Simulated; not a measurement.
# NaMgAs: a short molecular-dynamics run

Aim: set NaMgAs (a database structure, 6 atoms, not relaxed) in motion for 40 steps of 3 fs under a Langevin thermostat at 2000 K, and see how temperature, energy and positions respond.

Program: an electronic-structure code. Level of theory: DFT PBE, plane waves, PAW, scalar-relativistic, no spin polarisation. These are calculated values, not measurements.

### 1 Starting point

The cell holds 6 atoms (As2Mg2Na2): a = 4.489 Å, b = 4.489 Å, c = 7.246 Å, α = 90.00°, β = 90.00°, γ = 90.00°.

Structure file:

```
Mg Na As
1.0
     4.48896    0.00000    0.00000
     0.00000    4.48896    0.00000
     0.00000    0.00000    7.24608
Mg Na As
2 2 2
Direct
  0.00000 0.00000 0.00000
  0.50000 0.50000 0.00000
  0.50000 0.00000 0.65390
  0.00000 0.50000 0.34610
  0.50000 0.00000 0.22340
  0.00000 0.50000 0.77660
```

### 2 Dynamics

Input file input.yaml:

```yaml
crystal:
  lattice:
    - [4.488959, 0.0, 0.0]
    - [0.0, 4.488959, 0.0]
    - [0.0, 0.0, 7.246085]
  atoms:
    - { symbol: Mg, position: [0.0, 0.0, 0.0] }
    - { symbol: Mg, position: [0.5, 0.5, 0.0] }
    - { symbol: Na, position: [0.5, 0.0, 0.6539] }
    - { symbol: Na, position: [0.0, 0.5, 0.3461] }
    - { symbol: As, position: [0.5, 0.0, 0.2234] }
    - { symbol: As, position: [0.0, 0.5, 0.7766] }
kpoints:
  mp_grid: { grid: [3, 3, 2] }
magnetization:
  spin_polarized: false
scf:
  occupations: { method: cold, width: 0.15 }
hamiltonian:
  pseudopotentials: { kind: paw }
  xc: pbe
basis:
  ecutwfc: 420
md:
  timestep: 3.0
  n_steps: 40
  ensemble: nvt_langevin
  temperature: 2000.0
  initial_velocities: maxwell_boltzmann
  seed: 909615
```

Started as:

```
$ dft run input.yaml --threads 2 --pin off --max-ram 2560MiB --backend cpu --events-out ev --progress --plain --runs-dir out
```

Before running it: what results should come out? Wanted: temperature, first and last step; temperature, second half; potential energy, second half; mean square displacement, second half.

**Answer**, as computed:

| quantity | value |
| --- | --- |
| length | 40 steps of 3 fs |
| temperature, first and last step | 1667 and 2225 K |
| temperature, second half | mean 1307 K, from 709 to 2225 K |
| potential energy, second half | +72 meV/atom from the start |
| mean square displacement, second half | Na 0.219, Mg 0.057, As 0.033 Å² |

In words: Against a set 2000 K the second half averages 1307 K with a spread of 377 K (in equilibrium 6 atoms would scatter by about 667 K, over a far longer run). No atom gets farther than 0.58 Å from its start, with the drift of the whole removed, against a typical distance of 2.8 Å between sites at the start. A run of 120 fs with 6 atoms shows the motion but fixes no equilibrium value. The k-mesh is coarse for this cell.

The run behind this (6 atoms in its input) took 2 min of wall time on 2 threads of Arm Neoverse V2. The host was shared with other jobs. The program was a development build.
